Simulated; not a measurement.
Two-dimensional strain map in TiH$_{2}$

Method: DFT r2SCAN, scalar-relativistic, plane waves, PAW. Settings: plane waves to 500 eV, k-mesh 20×20×20 (Γ-centred), Gaussian smearing 0.15 eV. No spin polarisation. Energies are free energies at this smearing, counted from the undisturbed cell; pressure is positive in compression.

The starting cell (as given, not relaxed at this level; it stands at -2.8 GPa, and it needn't be the usual structure):

```xyz
3
Lattice="-1.5965 1.5965 2.1335 1.5965 -1.5965 2.1335 1.5965 1.5965 -2.1335" Properties=species:S:1:pos:R:3 pbc="T T T"
Ti    0.0000    0.0000    0.0000
H     0.0000    1.5965    1.0668
H     1.5965    0.0000    1.0668
```

The cell is strained by p along both x and y and by q along z, fractional coordinates fixed. Points are written (p, q).

Energy above the undisturbed cell in meV/atom (a dash: not computed):

```csv
p \ q,-0.080,-0.040,0.000,0.040,0.080
-0.080,202.8,134.6,80.3,40.1,16.3
-0.040,72.8,36.3,14.3,2.0,-0.4
0.000,15.4,0.2,0.0,10.6,28.1
0.040,16.6,16.3,30.3,55.6,88.9
0.080,64.3,74.4,97.8,132.1,174.9
```

Pressure in GPa:

```
 p \ q  -0.080  -0.040  0.000  0.040  0.080
-0.080    53.9    40.8   29.6   19.8   11.6
-0.040    28.1    18.8   10.7    3.8   -2.1
 0.000     9.6     2.9   -2.8   -7.6  -11.7
 0.040    -3.6    -8.4  -12.3  -15.6  -18.3
 0.080   -12.9   -16.2  -18.9  -21.0  -22.7
```

Time and hardware: 25 of the runs behind this (r2SCAN single point; inputs of 3 atoms) took 15 to 34 s of wall time each (median 19 s), on one thread of Arm Neoverse V1 or Arm Neoverse V2. Launch command: `dft run input.yaml --threads 1 --pin off --max-ram 2560MiB --backend cpu --events-out ev --progress --plain --runs-dir out`. The hosts were shared, so the times are rough. The program was a development build.
